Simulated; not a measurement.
Varying the input for YHg

All trials start from this input:

```yaml
crystal:
  lattice:
    - [3.682, 0.0, 0.0]
    - [0.0, 3.682, 0.0]
    - [0.0, 0.0, 3.682]
  atoms:
    - { symbol: "Y", position: [0.5, 0.5, 0.5] }
    - { symbol: Hg, position: [0.0, 0.0, 0.0] }
basis:
  ecutwfc: 420
kpoints:
  mp_grid: { grid: [4, 4, 4] }
hamiltonian:
  xc: pbe
scf:
  occupations: { method: gaussian, width: 0.1 }
output:
  forces: true
  stress: true
  eigenvalues: true
```

Command:

```bash
dft run input.yaml --threads 1 --pin off --max-ram 1331MiB --backend cpu --events-out ev --progress --plain --runs-dir out
```

The run converges in 6 SCF iterations on 10 irreducible k-points: pressure 2.20 GPa, no gap.

These settings were drawn at random to show what each does; none of the numbers is a converged property of the crystal. Each trial's input is given as a difference from the reference's; energies are extrapolated to zero smearing where there is one, and pressure is positive in compression. Charged cells sit in a uniform background, and their pressures hang on that convention.

Problem. Trial 1 (strained):

```diff
 crystal:
   lattice:
-    - [3.682, 0.0, 0.0]
-    - [0.0, 3.682, 0.0]
-    - [0.0, 0.0, 3.682]
+    - [3.6545072847, 0.0210126734, 0.030060444]
+    - [0.0210126734, 3.6623638978, 0.0173412811]
+    - [0.030060444, 0.0173412811, 3.6699876418]
 basis:
-  ecutwfc: 420
+  ecutwfc: 340
 hamiltonian:
+  hubbard: { sites: [{ species: Hg, l: d, u_eff: 4.0 }] }
 scf:
-  occupations: { method: gaussian, width: 0.1 }
+  occupations: { method: tetrahedron_uncorrected }
```

What happens?

Solution. The run converges in 7 SCF iterations on 36 irreducible k-points: pressure 5.32 GPa, no gap. It warns that the printed bands weren't solved further after the SCF; that the cutoff lies under the recommended one, 420 eV for these potentials; that the count of filled bands differs between k-points. Under a U the state reached may not be the lowest.

Problem. Trial 2 (one atom moved):

```diff
 crystal:
   atoms:
-    - { symbol: Hg, position: [0.0, 0.0, 0.0] }
+    - { symbol: Hg, position: [0.1357957632, 0.0, 0.0] }
 kpoints:
-  mp_grid: { grid: [4, 4, 4] }
+  mp_grid: { grid: [2, 2, 2], shift: [0.23, 0.45, 0.54] }
 scf:
-  occupations: { method: gaussian, width: 0.1 }
+  occupations: { method: methfessel_paxton, width: "0.005 Ry" }
 output:
+  dos: { method: smearing }
```

How does this run end?

Solution. The run converges in 7 SCF iterations on 8 irreducible k-points: energy 471 meV per atom above the reference, pressure 6.83 GPa, largest force 1.405 eV/Å, no gap. It warns that the mesh lowers the symmetry.

Problem. Trial 3:

```diff
 basis:
-  ecutwfc: 420
+  ecutwfc: "48 Ry"
 kpoints:
-  mp_grid: { grid: [4, 4, 4] }
+  mp_grid: { grid: [1, 1, 1] }
 scf:
-  occupations: { method: gaussian, width: 0.1 }
+  occupations: { method: methfessel_paxton, width: 0.15 }
 output:
-  eigenvalues: true
+  eigenvalues: false
```

What happens?

Solution. The run converges in 7 SCF iterations on 1 irreducible k-point: energy 219 meV per atom above the reference, pressure -6.70 GPa.

Problem. Trial 4:

```diff
 crystal:
+  symmetry: { detect: true }
+total_charge: -1
 kpoints:
-  mp_grid: { grid: [4, 4, 4] }
+  mp_grid: { grid: [1, 1, 1], shift: [0.25, 0.25, 0.25] }
 scf:
+  max_iter: 80
+  convergence: { dr2_threshold: "1e-5 eV" }
+dielectric:
+  field_mesh: kpoints
```

What happens?

Solution. The program refuses the input:

```text
Error: dielectric: with output.stress: true / relax.cell: / md.ensemble: npt_langevin / elastic: — a dielectric run assembles no stress — the request is not carried onto its reference SCF, so the run would end without the tensor the deck asked for; drop the stress request and compute the stress in a separate scf run of the same crystal
```

Next try, with these keys changed back:

```diff
-dielectric:
-  field_mesh: kpoints
```

The run converges in 7 SCF iterations on 1 irreducible k-point: pressure -4.88 GPa (with the neutralising background of the charged cell), gap on the sampled k-points 0.47 eV (the reference is a metal, so it comes from the sampling or the changed settings). It warns that the SCF threshold is loose for the forces; that the SCF threshold is loose for the stress.

Problem. Trial 5:

```diff
 basis:
-  ecutwfc: 420
+  ecutwfc: "30 Ry"
```

What does the program give?

Solution. The run converges in 6 SCF iterations on 10 irreducible k-points: energy 0.19 meV per atom above the reference, pressure 2.20 GPa, no gap. It warns that the cutoff lies under the recommended one, 420 eV for these potentials.

Problem. Trial 6:

```diff
+total_charge: 0.25
 kpoints:
-  mp_grid: { grid: [4, 4, 4] }
+  mp_grid: { kspacing: 0.45 }
 hamiltonian:
+  hubbard: { sites: [{ species: "Y", l: d, u_eff: 2.5 }] }
+accuracy: low
```

What does the program give?

Solution. The run converges in 8 SCF iterations on 10 irreducible k-points: pressure 7.25 GPa (with the neutralising background of the charged cell), no gap. It warns that the count of filled bands differs between k-points.

Wall time of the runs with 2 atoms in the input, where recorded: PBE single point (5 runs), 1.6 to 2.8 s each; PBE+U single point (2 runs), 4.3 to 7.7 s each. They ran on one thread (processor not recorded). The times give a sense of scale, and aren't a controlled comparison. The program was a development build.
